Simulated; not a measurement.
The geometry is COD entry 1011092, unchecked; take it as a test cell. It is an old determination, and later ones may differ.

Below is the log of a run of the program.

```
Ag: projections on atomic orbitals take those of the free atom 1s2 2s2 2p6 3s2 3p6 3d10 4s2 4p6 4d10 5s1, of charge +0.00 (hamiltonian.pseudopotentials.projection_atoms)
Sb: projections on atomic orbitals take those of the free atom 1s2 2s2 2p6 3s2 3p6 3d10 4s2 4p6 4d10 5s2 5p3, of charge +0.00 (hamiltonian.pseudopotentials.projection_atoms)
LAPW: plane waves up to 7.846 Å⁻¹, error target 1.0e-3 eV per atom; small_component_spin mean_spin; Ag in spheres of 1.460 Å, 19 of its electrons in bands, Dirac shells []; Sb in spheres of 1.460 Å, 23 of its electrons in bands, Dirac shells []
Engine: dft
Pseudopotentials: kind: all_electron
Pseudopotential: Ag, LAPW, valence charge 19, Koelling and Harmon's equation, gaussian nucleus
Pseudopotential: Sb, LAPW, valence charge 23, Koelling and Harmon's equation, gaussian nucleus
Functional definition: PBE
  parameter kappa = 0.804
  parameter beta = 0.06672455060314922
  exchange = pbe_x(kappa = kappa, mu = beta*pi^2/3)
  correlation = pbe_c(beta = beta)
Crystal: 4 atoms, lattice volume = 75.302 Å³
Basis set: ecut = 234.5285042618023 eV, 619 PW (Γ), exchange–correlation at level 2
Bands: 48, of which v1, the nominal top of the filled ones, is band 40 counted from 1 (39 counted from 0)
Symmetry: 4 space group operations
Space group: Pmm2 (ITA 25), of the structure as read, at distance tolerance 4.2e-5 Å
k-points: 140 of 672 (time reversal used)
Non-local potential: Ag, projectors of the file, none
Non-local potential: Sb, projectors of the file, none
Initial density: superposition of atomic densities (chi_scale 0.1, normalization cell, long waves kept (reshape's long-wave potential 0.00 eV rms))
Initial wavefunctions: plane waves of lowest kinetic energy (no species holds an atomic orbital)
Functional: x = pbe(κ = 0.804, μ = 0.2195149727645171), c = pbe(β = 0.06672455060314922)
iter 1 solved again at ethr=4.57e-4 eV; its pass at ethr=1.00e-1 eV (dr2=3.65e-1 eV) is discarded
SCF iter   1: F=—  HF=-610337.467648 eV  |F-HF|=—  |Δ(HF+E_count)|=         —  Δρ=1.98e-2  dr2=3.66e-1  ethr=4.57e-4  ⟨swp⟩=2.4  Hψ=46997  notcnv=0
preconditioner: auto → Kerker (q_TF=auto, 2.756 Å⁻¹)  [metal: Δε(μ)=0.016 eV  Ē_g=9.662 eV  σ=0.050 eV  W_gap=0.08  n_scr=34 (ndim 8)  ℏωp=26.4 eV  f_vac=0.000  D(μ)=1.22/eV (n_scr^D=4)]
SCF iter   2: F=—  HF=-610336.858544 eV  |F-HF|=—  |Δ(HF+E_count)|=   6.09e-1  Δρ=5.39e-3  dr2=6.81e-2  ethr=4.57e-4  ⟨swp⟩=3.0  Hψ=22639  notcnv=0
SCF iter   3: F=—  HF=-610336.640559 eV  |F-HF|=—  |Δ(HF+E_count)|=   2.18e-1  Δρ=5.67e-3  dr2=2.73e-2  ethr=8.51e-5  ⟨swp⟩=2.5  Hψ=20927  notcnv=0
SCF iter   4: F=—  HF=-610336.632546 eV  |F-HF|=—  |Δ(HF+E_count)|=         —  Δρ=2.39e-3  dr2=6.43e-3  ethr=3.41e-5  ⟨swp⟩=2.0  Hψ=19732  notcnv=0
the basis was enlarged: its passes take 243.4 KiB over the memory plan, 1 of 1 planned eigensolver slots
SCF iter   5: F=—  HF=-610336.633999 eV  |F-HF|=—  |Δ(HF+E_count)|=   1.45e-3  Δρ=1.23e-3  dr2=2.57e-3  ethr=8.03e-6  ⟨swp⟩=2.0  Hψ=19730  notcnv=0
iter 6 solved again at ethr=3.20e-7 eV; its pass at ethr=3.21e-6 eV (dr2=2.56e-4 eV) is discarded
SCF iter   6: F=—  HF=-610336.632704 eV  |F-HF|=—  |Δ(HF+E_count)|=   1.30e-3  Δρ=4.92e-4  dr2=2.55e-4  ethr=3.20e-7  ⟨swp⟩=2.0  Hψ=33502  notcnv=0
SCF iter   7: F=—  HF=-610336.632709 eV  |F-HF|=—  |Δ(HF+E_count)|=   4.64e-6  Δρ=1.78e-4  dr2=4.09e-5  ethr=3.19e-7  ⟨swp⟩=2.0  Hψ=19730  notcnv=0
SCF iter   8: F=—  HF=-610336.632694 eV  |F-HF|=—  |Δ(HF+E_count)|=   1.45e-5  Δρ=1.04e-4  dr2=1.63e-5  ethr=5.11e-8  ⟨swp⟩=2.0  Hψ=19730  notcnv=0
SCF iter   9: F=—  HF=-610336.632693 eV  |F-HF|=—  |Δ(HF+E_count)|=   9.85e-7  Δρ=2.62e-5  dr2=1.29e-6  ethr=2.04e-8  ⟨swp⟩=2.0  Hψ=19730  notcnv=0
SCF iter  10: F=—  HF=-610336.632694 eV  |F-HF|=—  |Δ(HF+E_count)|=   5.46e-7  Δρ=2.21e-5  dr2=1.25e-6  ethr=1.61e-9  ⟨swp⟩=2.5  Hψ=19868  notcnv=0
SCF iter  11: F=—  HF=-610336.632693 eV  |F-HF|=—  |Δ(HF+E_count)|=   8.24e-7  Δρ=1.76e-5  dr2=8.12e-7  ethr=1.56e-9  ⟨swp⟩=2.3  Hψ=19802  notcnv=0
SCF iter  12: F=-610336.632692 eV  HF=-610336.632692 eV  |F-HF|=5.01e-8  |Δ(HF+E_count)|=   6.26e-7  Δρ=7.33e-6  dr2=8.00e-8  ethr=1.01e-9  ⟨swp⟩=2.0  Hψ=19730  notcnv=0
SCF 1 converged in 12 iterations: F = -610336.632692 eV  dr2 = 8.00e-8
NSCF: frozen V_eff on 65 k-points
SCF converged after 12 iterations
Free energy (F): -610336.632692 eV
Harris-Foulkes:  -610336.632692 eV  (|F-HF|=5.01e-8)
Internal energy: -610336.623461 eV  (E = F + TS)
E sigma→0 (E₀):  -610336.628077 eV
Entropy (-TS):   -0.009231 eV (-2.308 meV/atom)
Fermi energy:    18.459975 eV
--- Per-component energies (eV) ---
  E_band       = -1436.162078
  E_kinetic    = 639621.953089
  E_xc         = -16845.511953
  E_electrostatic = -1233113.064597  (all electrons and nuclei)
  E_smearing   = -0.009231  (= −TS)
  E_closure    = 0.000000  (closes the sum)
  E_atoms      = -610324.818123  (free atoms, spherical and without spin; not in F)
  Σ components = -610336.632692   (vs F -610336.632692, Δ=0.00e0)
  Basis errors (estimates in eV, not in F): energy 2.2e-4 per atom: plane waves 2.1e-4 (1.1e-4 summed), levels above the bands 1.8e-66, relativity 5.7e-8, radial functions 1.6e-5, core shells 3.6e-7; eigenvalues (radial functions only) 8.3e-7; not estimated: angular momenta, meshes, grids; target (lapw.basis_error) 1.0e-3; muffin-tin radii Ag 1.460 Å, Sb 1.460 Å
--- Forces (eV/Å), atoms counted from 1 ---
  atom   1  Ag     0.00000000     0.00000000    -0.04023766
  atom   2  Ag     0.00000000     0.00000000    -0.10319295
  atom   3  Ag     0.00000000     0.00000000    -0.09081056
  atom   4  Sb     0.00000000     0.00000000     0.23420123
  max |Σ_I F_I| component: 3.99e-5 eV/Å
--- Stress (GPa, compression-positive) ---
       10.247719       0.000000       0.000000
        0.000000       4.303326       0.000000
        0.000000       0.000000       4.286042
  P = ⅓ Tr σ = 6.2790 GPa (62.790 kbar)
--- Band table (eV; the first three rows and the last of 140) ---
  k-point 0: bands = ["-126.1921", "-79.1827", "-79.1622", "-79.1480", "-73.9793", "-73.9453", "-73.7320", "-37.5104", "-37.4711", "-37.4309", "-37.4157", "-37.3969", "-37.3869", "-37.2212", "-37.2061", "-37.1497", "-11.1365", "-10.9706", "-10.9660", "-10.9636", "-10.9521", "6.3463", "11.8960", "12.3084", "12.3422", "12.3653", "13.1814", "13.4972", "13.5340", "13.5639", "13.6496", "13.6795", "14.0601", "14.1156", "14.3266", "14.9949", "15.0220", "15.1939", "15.3419", "16.2458", "18.5697", "22.2435", "22.3546", "23.0711", "24.4459", "25.0300", "28.3618", "30.8077"]
  k-point 1: bands = ["-126.1921", "-79.1827", "-79.1622", "-79.1480", "-73.9793", "-73.9453", "-73.7320", "-37.5103", "-37.4711", "-37.4298", "-37.4156", "-37.3970", "-37.3869", "-37.2212", "-37.2073", "-37.1497", "-11.1365", "-10.9704", "-10.9660", "-10.9635", "-10.9521", "6.4062", "11.8679", "12.2126", "12.3692", "12.3953", "13.0232", "13.5044", "13.5181", "13.5527", "13.6180", "13.6802", "14.0503", "14.1054", "14.1491", "14.8833", "14.9187", "15.0244", "15.5874", "17.0561", "18.6364", "21.5883", "21.8770", "23.1878", "25.4116", "25.8092", "28.2203", "29.6424"]
  k-point 2: bands = ["-126.1921", "-79.1827", "-79.1622", "-79.1480", "-73.9793", "-73.9453", "-73.7320", "-37.5102", "-37.4709", "-37.4273", "-37.4154", "-37.3971", "-37.3870", "-37.2212", "-37.2101", "-37.1499", "-11.1364", "-10.9699", "-10.9660", "-10.9633", "-10.9521", "6.5531", "11.4686", "12.2304", "12.4470", "12.4891", "12.8724", "13.2934", "13.5032", "13.5212", "13.6864", "13.7649", "14.0087", "14.0334", "14.0817", "14.4290", "14.7180", "15.0297", "16.3185", "17.6212", "19.3765", "20.4695", "21.5352", "23.4725", "26.7737", "27.3215", "27.4156", "28.3284"]
  k-point 139: bands = ["-126.1919", "-79.1880", "-79.1619", "-79.1477", "-73.9757", "-73.9419", "-73.7288", "-37.5078", "-37.4742", "-37.4579", "-37.4476", "-37.4326", "-37.3805", "-37.2236", "-37.2063", "-37.1995", "-11.0416", "-11.0297", "-10.9625", "-10.9585", "-10.8990", "9.4300", "12.0156", "12.1247", "12.5023", "12.7130", "13.1114", "13.1542", "13.1935", "13.7212", "13.9238", "14.1690", "14.3971", "14.5526", "14.5903", "14.8915", "15.0186", "15.0626", "16.4737", "16.7017", "18.3573", "20.2192", "20.4100", "21.2063", "24.8806", "26.3723", "27.0786", "28.8580"]
--- Löwdin populations: 4 sites ---
  site symbol       q [e]
     0     Ag     46.6665
     1     Ag     46.7998
     2     Ag     46.6543
     3     Sb     51.4419
  spilling = 0.002279 (of n_electrons = 192.000000)
```

The cell and starting positions:

```
CELL_PARAMETERS angstrom
2.99000 0.00000 0.00000
0.00000 4.82000 0.00000
0.00000 0.00000 5.22500
ATOMIC_POSITIONS crystal
Ag 0.50000 0.00000 0.50000
Ag 0.00000 0.50000 0.35000
Ag 0.50000 0.50000 0.83000
Sb 0.00000 0.00000 0.00000
```

Parts of the input that the log doesn't repeat:

```yaml
  band_path:
    path:
      - [0.0, 0.0, 0.0]
      - [0.5, 0.0, 0.0]
      - [0.5, 0.5, 0.0]
      - [0.0, 0.5, 0.0]
      - [0.0, 0.0, 0.0]
      - [0.0, 0.0, 0.5]
      - [0.5, 0.0, 0.5]
      - [0.5, 0.5, 0.5]
      - [0.0, 0.5, 0.5]
    npoints: 8
output:
  forces: true
  stress: true
  eigenvalues: true
  populations: true
  dos: { projected: true, de: 0.2, e_range: [-14, 8] }
```

(1) Write the input that produced this log.

## Answers

(1) 
```yaml
crystal:
  lattice:
    - [2.99, 0.0, 0.0]
    - [0.0, 4.82, 0.0]
    - [0.0, 0.0, 5.225]
  atoms:
    - { symbol: Ag, position: [0.5, 0.0, 0.5] }
    - { symbol: Ag, position: [0.0, 0.5, 0.35] }
    - { symbol: Ag, position: [0.5, 0.5, 0.83] }
    - { symbol: Sb, position: [0.0, 0.0, 0.0] }
kpoints:
  mp_grid: { grid: [12, 8, 7] }
  band_path:
    path:
      - [0.0, 0.0, 0.0]
      - [0.5, 0.0, 0.0]
      - [0.5, 0.5, 0.0]
      - [0.0, 0.5, 0.0]
      - [0.0, 0.0, 0.0]
      - [0.0, 0.0, 0.5]
      - [0.5, 0.0, 0.5]
      - [0.5, 0.5, 0.5]
      - [0.0, 0.5, 0.5]
    npoints: 8
scf:
  occupations: { method: fermi_dirac, width: 0.05 }
hamiltonian:
  xc: pbe
  pseudopotentials: { kind: all_electron, lapw: { basis_error: 0.001 } }
output:
  forces: true
  stress: true
  eigenvalues: true
  populations: true
  dos: { projected: true, de: 0.2, e_range: [-14, 8] }
```
This is the input that was run; digits and keys that the log doesn't show could differ in an equivalent one.

Time and hardware: the run behind this (4 atoms in its input) took 3.2 min of wall time on one thread (processor not recorded). The program was a development build.
